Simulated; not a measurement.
## SrC$_{2}$: all-electron results

```yaml
crystal:
  lattice:
    - [3.52275, -2.23405, 0.00000]
    - [3.52275, 2.23405, 0.00000]
    - [-2.27466, 0.00000, 7.33918]
  atoms:
    - { symbol: Sr, position: [0.81670, 0.18330, 0.25000] }
    - { symbol: Sr, position: [0.18330, 0.81670, 0.75000] }
    - { symbol: C, position: [0.11300, 0.44300, 0.06100] }
    - { symbol: C, position: [0.55700, 0.88700, 0.43900] }
    - { symbol: C, position: [0.88700, 0.55700, 0.93900] }
    - { symbol: C, position: [0.44300, 0.11300, 0.56100] }
```

Atoms are numbered in the order listed.

The conventional cell has a = 7.045 Å, b = 4.468 Å, c = 7.684 Å, α = 90.00°, β = 107.22°, γ = 90.00°. Sr (atom 1) is surrounded by 8 C at 2.76 to 3.03 Å. C (atom 3) is surrounded by 1 C at 1.18 Å.

The cell comes from COD entry 1522127, which wasn't checked; take it as a given geometry.

The calculation used an electronic-structure code, DFT, PBE, all-electron LAPW, scalar-relativistic.

Settings: a Γ-centred 8×8×4 k mesh, Fermi–Dirac smearing of 0.08 eV, basis error target 1 meV/atom, no spin polarisation.

```json
{
  "Pressure at this cell": "8.19 GPa",
  "Band gap": "2.44 eV, indirect from the line Γ–C (-0.36, 0.36, 0) to Y2 (-0.5, -0.5, 0)",
  "Stress xx, yy, zz (compression positive)": "0.43, 8.66, 15.49 GPa",
  "Largest force": "7.695 eV/Å on C4",
  "Smallest direct gap on the path": "2.70 eV",
  "Löwdin charges (with 0.42 e of the cell spilling out of the atomic basis, so their sizes and signs hang on that basis)": "Sr1 1.62, C3 -0.70 e",
  "Volume per atom": "19.25 Å³"
}
```

Cost: the run behind this (6 atoms in its input) took 7.1 min (wall time) on 2 threads (processor not recorded). The program was a development build.
